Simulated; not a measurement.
## What a change of settings does to a run on AgPt3

The cell comes from COD entry 1509516, which wasn't checked; take it as a given geometry. It is an old determination, and later ones may differ. The listed cell was then made from it by scaling, straining or moving an atom.

First run: DFT, PBE, PAW with the program's default frozen-core files, scalar-relativistic.

Command: `dft run input.yaml --threads 1 --pin off --max-ram 4096MiB --backend cpu --events-out ev --progress --plain --runs-dir out` The run took 14 s on 1 thread of Intel(R) Xeon(R) Processor @ 2.50GHz (Skylake/Cascade Lake) (shared host), peak memory 0.46 GiB.

```yaml
crystal:
  lattice:
    - [3.9258285673, 0.0, 0.0]
    - [0.0, 3.9258285673, 0.0]
    - [0.0, 0.0, 3.9258285673]
  atoms:
    - { symbol: Ag, position: [0.0, 0.0, 0.0] }
    - { symbol: Pt, position: [0.0, 0.5, 0.5] }
    - { symbol: Pt, position: [0.5, 0.0, 0.5] }
    - { symbol: Pt, position: [0.5, 0.5, 0.0] }
kpoints:
  mp_grid: { grid: [9, 9, 9] }
scf:
  occupations: { method: fermi_dirac, width: 0.08 }
hamiltonian:
  xc: pbe
  pseudopotentials: { kind: paw }
output:
  forces: true
  stress: true
  eigenvalues: true
  efg: { contact_densities: true }
```

Result: converged; pressure 13.14 GPa; 6 SCF iterations.

Spin polarisation is left out, and whether a magnetic state lies lower isn't shown here.

Spin–orbit coupling is left out, though it moves levels of the heavy atoms by tenths of an eV or more.

A second input differs as follows:

```diff
@@ -13,4 +13,5 @@
 scf:
   occupations: { method: fermi_dirac, width: 0.08 }
+  max_iter: 60
 hamiltonian:
   xc: pbe
@@ -21,3 +22,5 @@
   eigenvalues: true
   efg: { contact_densities: true }
+basis:
+  ecutwfc: "40 Ry/bohr"
```

Task: What is wrong with it, and what does the program do?

Result: The fault is a cutoff in the wrong unit. The run refused before any iteration. The log ends:
```
Error: YAML parse error: error: line 25 column 12: unknown unit factor `Ry/bohr`
  --> <input>:25:12
   |
23 |   efg: { contact_densities: true }
24 | basis:
25 |   ecutwfc: "40 Ry/bohr"
   |            ^ unknown unit factor `Ry/bohr`
```
